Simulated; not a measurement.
The system is AlFe.

```
Fe Al
1.0
     2.91000    0.00000    0.00000
     0.00000    2.91000    0.00000
     0.00000    0.00000    2.91000
Fe Al
1 1
Direct
  0.50000 0.50000 0.50000
  0.00000 0.00000 0.00000
```

Base run:

| Quantity | Value |
| --- | --- |
| Program | unnamed code |
| Functional | PBE |
| Potentials or basis | built-in PAW |
| Cutoff | 420 eV (not typed: the program's choice for these potentials) |
| k mesh | 8 × 8 × 8 |
| Occupations | fermi-dirac, width 0.05 eV |
| Spin | collinear spin, ferromagnetic start |
| Starting moments | [1.5, 0.0] μB |
| Fixed moment | 1.5 μB |

Its results: pressure -0.2 GPa; site moments Fe +1.56; Al -0.05 μB.

**Question.** After a change of settings the same cell gave: pressure 46.1 GPa; site moments Fe +3.60; Al +0.28 μB. Which change was it?
A. fixed moment from 1.5 μB to 6 μB; moments at the start from [1.5, 0.0] to [6.0, 0.0]
B. fixed moment from 1.5 μB to 2.2 μB; moments at the start from [1.5, 0.0] to [2.2, 0.0]
C. fixed moment from 1.5 μB to 3 μB; moments at the start from [1.5, 0.0] to [3.0, 0.0]
D. fixed moment from 1.5 μB to 4.5 μB; moments at the start from [1.5, 0.0] to [4.5, 0.0]

**Answer.** D.

Caveats: the total moment is fixed, so each spin has its own Fermi level; the thresholds are loose for stress; the pressure on the cell as given is tens of GPa (some runs).

Run times: 7 timed runs behind this (PBE single point; inputs of 2 atoms) needed 0.91 to 1.6 s of wall time each (median 1.2 s), on 2 threads of Arm Neoverse V2. Launch command: `dft run input.yaml --threads 2 --pin off --max-ram 5632MiB --backend cpu --events-out ev --progress --plain --runs-dir out`. The hosts were shared with other jobs. The program was a development build.
